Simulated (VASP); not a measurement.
MgSn, 2 atoms in the cell. Symmetry: Fm-3m, No. 225, cubic system. Conventional cell: a = 5.812 Å, b = 5.812 Å, c = 5.812 Å, α = 90.00°, β = 90.00°, γ = 90.00°. Mg (site symmetry m-3m) is surrounded by 6 Sn at 2.91 Å. Around Sn (site symmetry m-3m) lie 6 Mg at 2.91 Å. The cell comes from a database or a generator and needn't be the stable form of this composition. The cell isn't the ideal one: strained and moved within the space group.

| Item | Value |
| --- | --- |
| Program | VASP 6.6.1 |
| Task | single point |
| Functional | PBEsol |
| Potentials or basis | VASP PAW PBE potentials, release 64 (Mg, Sn_d) |
| Cutoff | 520 eV |
| k mesh | 12 × 12 × 12 |
| Occupations | gaussian, width 0.1 eV |
| Spin | no spin polarisation |
| Dipole correction | no |
| Further INCAR settings | ALGO = Normal; EDIFF = 1e-06; NBANDS = 15 |

Potentials or basis: VASP PAW PBE potentials, release 64 (Mg, Sn_d).

The run is started by

```bash
$ cat potpaw_PBE.64/Mg/POTCAR potpaw_PBE.64/Sn_d/POTCAR > POTCAR
$ mpirun -np 1 vasp_std > vasp.out
```

Hardware: 1 thread of AMD EPYC 9R45 96-Core Processor (Zen 5), on a shared host.

Question: How long does it take, and how much memory?

Answer: It took 24 s on 1 thread of AMD EPYC 9R45 96-Core Processor (Zen 5), with other jobs on the host, peak memory 0.18 GiB. Counts: scf iterations 10, k points 72.
